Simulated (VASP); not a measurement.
# FeNi (Tetrataenite) (P4/mmm) in VASP: a series of runs

The runs below take FeNi (Tetrataenite) through single point, with PBE.

Everything below comes from runs of VASP 6.6.1. Logs are shortened: lines on timing, memory, paths and dates and some standing lists are left out, and cuts for length are marked.

### Step 1. The structure

The structure is tetragonal, space group P4/mmm (No. 123). Conventional cell: a = 2.533 Å, b = 2.533 Å, c = 3.582 Å, α = 90.00°, β = 90.00°, γ = 90.00°. Ni (site symmetry 4/mmm) is surrounded by 8 Fe at 2.53 Å and 4 Ni at 2.53 Å. Around Fe (site symmetry 4/mmm) lie 8 Ni at 2.53 Å and 4 Fe at 2.53 Å.

### Step 2. Single point, PBE, collinear spin, ferromagnetic start

File INCAR:

```
SYSTEM = FeNi
PREC = Accurate
ENCUT = 400
EDIFF = 1E-6
ISMEAR = 0
SIGMA = 0.15
LREAL = .False.
LASPH = .True.
NELM = 100
ALGO = Normal
ISIF = 2
LWAVE = .False.
LCHARG = .False.
ISPIN = 2
MAGMOM = 1 3
LORBIT = 11
LMAXMIX = 4
GGA = PE
NBANDS = 20
ADDGRID = .False.
```

File KPOINTS:

```
Automatic mesh
0
Gamma
  9 9 7
  0 0 0
```

File POSCAR:

```
FeNi
1.0
    2.5330000000      0.0000000000      0.0000000000
    0.0000000000      2.5330000000      0.0000000000
    0.0000000000      0.0000000000      3.5820000000
Ni Fe
1 1
Direct
    0.5000000000      0.5000000000      0.5000000000
    0.0000000000      0.0000000000      0.0000000000
```

Potentials or basis: VASP PAW PBE potentials, release 64 (Ni, Fe).

The run is started by

```sh
$ cat potpaw_PBE.64/Ni/POTCAR potpaw_PBE.64/Fe/POTCAR > POTCAR
$ mpirun -np 1 vasp_std > vasp.out
```

OUTCAR:

```text
SYSTEM = FeNi
   PREC = Accurate
   ENCUT = 400
   EDIFF = 1E-6
   ISMEAR = 0
   LREAL = .False.
   LASPH = .True.
   NELM = 100
   ISIF = 2
   ISPIN = 2
   LORBIT = 11
   GGA = PE

 Found     60 irreducible k-points:

 Following reciprocal coordinates:
            Coordinates               Weight
  0.000000  0.000000  0.000000      1.000000
  0.111111  0.000000  0.000000      4.000000
  0.222222  0.000000  0.000000      4.000000
  0.333333  0.000000  0.000000      4.000000
  0.444444  0.000000  0.000000      4.000000
  0.111111  0.111111  0.000000      4.000000
   k-points           NKPTS =     60   k-points in BZ     NKDIM =     60   number of bands    NBANDS=     20
   number of dos      NEDOS =    301   number of ions     NIONS =      2
   total plane-waves  NPLWV =   7776
   dimension x,y,z NGX =    18 NGY =   18 NGZ =   24
   dimension x,y,z NGXF=    36 NGYF=   36 NGZF=   48
   ions per type =               1   1
   NGX,Y,Z   is equivalent  to a cutoff of  11.81, 11.81, 11.14 a.u.
   NGXF,Y,Z  is equivalent  to a cutoff of  23.63, 23.63, 22.28 a.u.
 SYSTEM =  FeNi
   PREC   = accura    normal or accurate (medium, high low for compatibility)
   ISTART =      0    job   : 0-new  1-cont  2-samecut
   ICHARG =      2    charge: 1-file 2-atom 10-const
   ISPIN  =      2    spin polarized calculation?
   LNONCOLLINEAR =      F non collinear calculations
   LSORBIT =      F    spin-orbit coupling
   LASPH  =      T    aspherical Exc in radial PAW
   ENCUT  =  400.0 eV  29.40 Ry    5.42 a.u.   4.13  4.13  5.84*2*pi/ulx,y,z
   NELM   =    100;   NELMIN=  2; NELMDL= -5     # of ELM steps
   EDIFF  = 0.1E-05   stopping-criterion for ELM
[... 12 lines left out ...]
   EMIN   =  10.00;   EMAX   =-10.00  energy-range for DOS
   EFERMI =   0.00;   METHOD = LEGACY
   ISMEAR =     0;   SIGMA  =   0.15  broadening in eV -4-tet -1-fermi 0-gaus
   EFERMI_NEDOS =   21; number of points for ismear=-14 and -15
   IALGO  =     38    algorithm
[... 12 lines left out ...]
   LRPA    =     F    only Hartree local field effects (RPA)
 spin polarized calculation
 Gauss-broadening in eV      SIGMA  =   0.15
  energy-cutoff  :      400.00
  volume of cell :       22.98
 maximum number of plane-waves:       432
 NGX is ok and might be reduce to    18
   NGX =  9   NGY =  9   NGZ = 11

 number of electron      18.0000001 magnetization       3.2465063

 Free energy of the ion-electron system (eV)
  ---------------------------------------------------
  ext. energy  EPLUGINS =         0.00000000
  ---------------------------------------------------
  free energy    TOTEN  =       -13.84609746 eV

  energy without entropy =      -13.83354031  energy(sigma->0) =      -13.83981889

 E-fermi :   7.3879     XC(G=0): -12.9881

 val. band max:        7.3599992559   @ k =   0.3333   0.2222   0.1429
 cond. band min:       7.3903623976   @ k =   0.1111   0.0000   0.1429
 fundamental gap:      0.0303631418
 Fermi energy:         7.3878769967

 spin component 1

 k-point     1 :       0.0000    0.0000    0.0000
  band No.  band energies     occupation
      1      -1.3483      1.00000
      2       2.3814      1.00000
      3       3.0349      1.00000
      4       4.8255      1.00000
      5       4.8255      1.00000
      6       4.8612      1.00000
[... 12 lines left out ...]
     19      33.8951      0.00000
     20      33.9289      0.00000

 k-point     2 :       0.1111    0.0000    0.0000
  band No.  band energies     occupation
      1      -1.0357      1.00000
      2       2.5436      1.00000
      3       3.1497      1.00000
      4       4.7288      1.00000
      5       4.8934      1.00000
      6       4.9437      1.00000
[... 12 lines left out ...]
     19      31.9754      0.00000
     20      32.7039      0.00000

 k-point     3 :       0.2222    0.0000    0.0000
  band No.  band energies     occupation
      1      -0.1391      1.00000
      2       2.9584      1.00000
      3       3.4473      1.00000
      4       4.4820      1.00000
      5       5.0568      1.00000
      6       5.0872      1.00000
[... 12 lines left out ...]
     19      33.1502      0.00000
     20      35.3488      0.00000

 k-point     4 :       0.3333    0.0000    0.0000
  band No.  band energies     occupation
      1       1.1950      1.00000
      2       3.4711      1.00000
      3       3.7353      1.00000
      4       4.1889      1.00000
      5       4.7662      1.00000
      6       4.9397      1.00000
[... 12 lines left out ...]
     19      33.0260      0.00000
     20      34.2832      0.00000

 k-point     5 :       0.4444    0.0000    0.0000
  band No.  band energies     occupation
      1       2.6168      1.00000
      2       3.5377      1.00000
      3       3.9813      1.00000
      4       4.0196      1.00000
      5       4.4535      1.00000
      6       4.6346      1.00000
[... 12 lines left out ...]
     19      31.0078      0.00000
     20      31.1390      0.00000

 k-point     6 :       0.1111    0.1111    0.0000
  band No.  band energies     occupation
      1      -0.7291      1.00000
      2       2.6925      1.00000
      3       3.2707      1.00000
      4       4.5948      1.00000
      5       4.9970      1.00000
      6       5.0438      1.00000
[... 12 lines left out ...]
     19      30.8214      0.00000
     20      31.6444      0.00000

 [... further k-points ...]

 spin component 2

 k-point     1 :       0.0000    0.0000    0.0000
  band No.  band energies     occupation
      1      -1.2750      1.00000
      2       3.5212      1.00000
      3       4.1957      1.00000
      4       6.0549      1.00000
      5       6.0549      1.00000
      6       6.4852      1.00000
[... 12 lines left out ...]
     19      34.1411      0.00000
     20      34.1592      0.00000

 k-point     2 :       0.1111    0.0000    0.0000
  band No.  band energies     occupation
      1      -0.9613      1.00000
      2       3.6959      1.00000
      3       4.2978      1.00000
      4       5.9188      1.00000
      5       6.1120      1.00000
      6       6.5798      1.00000
[... 12 lines left out ...]
     19      32.4006      0.00000
     20      32.9474      0.00000

 k-point     3 :       0.2222    0.0000    0.0000
  band No.  band energies     occupation
      1      -0.0550      1.00000
      2       4.1493      1.00000
      3       4.5409      1.00000
      4       5.5809      1.00000
      5       6.2660      1.00000
      6       6.5919      1.00000
[... 12 lines left out ...]
     19      33.1998      0.00000
     20      35.3772      0.00000

 k-point     4 :       0.3333    0.0000    0.0000
  band No.  band energies     occupation
      1       1.3266      1.00000
      2       4.6537      1.00000
      3       4.7431      1.00000
      4       5.2137      1.00000
      5       6.3480      1.00000
      6       6.3555      1.00000
[... 12 lines left out ...]
     19      33.0579      0.00000
     20      34.5925      0.00000

 k-point     5 :       0.4444    0.0000    0.0000
  band No.  band energies     occupation
      1       2.9077      1.00000
      2       4.2427      1.00000
      3       4.9862      1.00000
      4       5.1780      1.00000
      5       6.0146      1.00000
      6       6.2063      1.00000
[... 12 lines left out ...]
     19      31.0873      0.00000
     20      31.5372      0.00000

 k-point     6 :       0.1111    0.1111    0.0000
  band No.  band energies     occupation
      1      -0.6528      1.00000
      2       3.8528      1.00000
      3       4.4100      1.00000
      4       5.8276      1.00000
      5       6.0633      1.00000
      6       6.6941      1.00000
[... 12 lines left out ...]
     19      31.2037      0.00000
     20      31.6606      0.00000

 [... further k-points ...]
[... 5 lines left out ...]
  --------------------------------------------------------------------------------------
  -------------------------------------------------------------------------------------
  Total       -0.5915933     -0.5915933     -0.3586340     -0.0000000      0.0000000     -0.0000000
  in kB      -41.2418241    -41.2418241    -25.0014983     -0.0000000      0.0000000     -0.0000000
  external PRESSURE =     -35.8283822 kB  Pullay stress =       0.0000000 kB

 VOLUME and BASIS-vectors are now :
 -----------------------------------------------------------------------------
  energy-cutoff  :      400.00
  volume of cell :       22.98
      direct lattice vectors                 reciprocal lattice vectors
     2.533000000  0.000000000  0.000000000     0.394788788  0.000000000  0.000000000
     0.000000000  2.533000000  0.000000000     0.000000000  0.394788788  0.000000000
     0.000000000  0.000000000  3.582000000     0.000000000  0.000000000  0.279173646

 POSITION                                       TOTAL-FORCE (eV/Angst)
 -----------------------------------------------------------------------------------
      1.26650      1.26650      1.79100         0.000000      0.000000      0.000000
      0.00000      0.00000      0.00000         0.000000      0.000000      0.000000
 -----------------------------------------------------------------------------------
    total drift:                                0.000000     -0.000000     -0.000000

  FREE ENERGIE OF THE ION-ELECTRON SYSTEM (eV)
  ---------------------------------------------------
  free  energy   TOTEN  =       -13.8460974647 eV

  energy  without entropy=      -13.8335403131  energy(sigma->0) =      -13.83981889

 total charge

# of ion       s       p       d       tot
------------------------------------------
    1        0.506   0.512   8.304   9.322
    2        0.465   0.487   6.174   7.125
--------------------------------------------------
tot          0.972   0.999  14.478  16.448

 magnetization (x)

# of ion       s       p       d       tot
------------------------------------------
    1       -0.029  -0.066   0.706   0.612
    2        0.001  -0.024   2.675   2.652
--------------------------------------------------
tot         -0.028  -0.089   3.382   3.264
```

It took 21 s on 1 thread of Intel Xeon 6975P-C (Granite Rapids), shared host; peak memory 0.15 GiB.

The run converged, but some of its settings lie outside the range that counts as converged, so its numbers aren't taken as properties of the crystal.

Results:

```yaml
Free_energy: -13.8461 eV
Pressure: -3.6 GPa
Band_gap_on_the_k_mesh: none (metal or under the smearing width)
Net_moment: 3.25 μB per cell
Site_moments: Ni +0.61; Fe +2.65 μB
Valence_electrons_inside_the_program's_atomic_spheres: Ni 9.32; Fe 7.12
```

### Step 3. Single point, PBE, collinear spin, ferromagnetic start

INCAR is that of step 2.

KPOINTS is that of step 2.

File POSCAR:

```
FeNi
1.0
    2.5330000000      0.0000000000      0.0000000000
    0.0000000000      2.5330000000      0.0000000000
    0.0000000000      0.0000000000      3.5820000000
Ni Fe
1 1
Direct
    0.5339710000      0.5117440000      0.5320560000
   -0.0338950000     -0.0032900000      0.0206200000
```

Potentials or basis: VASP PAW PBE potentials, release 64 (Ni, Fe).

The run is started by

```sh
$ cat potpaw_PBE.64/Ni/POTCAR potpaw_PBE.64/Fe/POTCAR > POTCAR
$ mpirun -np 1 vasp_std > vasp.out
```

Run time: 84 s. Hardware: 1 thread of Intel Xeon 6975P-C (Granite Rapids), shared host; peak memory 0.25 GiB.

These settings aren't checked as converged: the numbers below hold their error.

What came out:

```yaml
Free_energy: -13.7761 eV
Pressure: -2.1 GPa
Largest_force: 0.800 eV/Å
Band_gap_on_the_k_mesh: none (metal or under the smearing width)
Net_moment: 3.24 μB per cell
Site_moments: Ni +0.62; Fe +2.64 μB
Valence_electrons_inside_the_program's_atomic_spheres: Ni 9.33; Fe 7.14
```
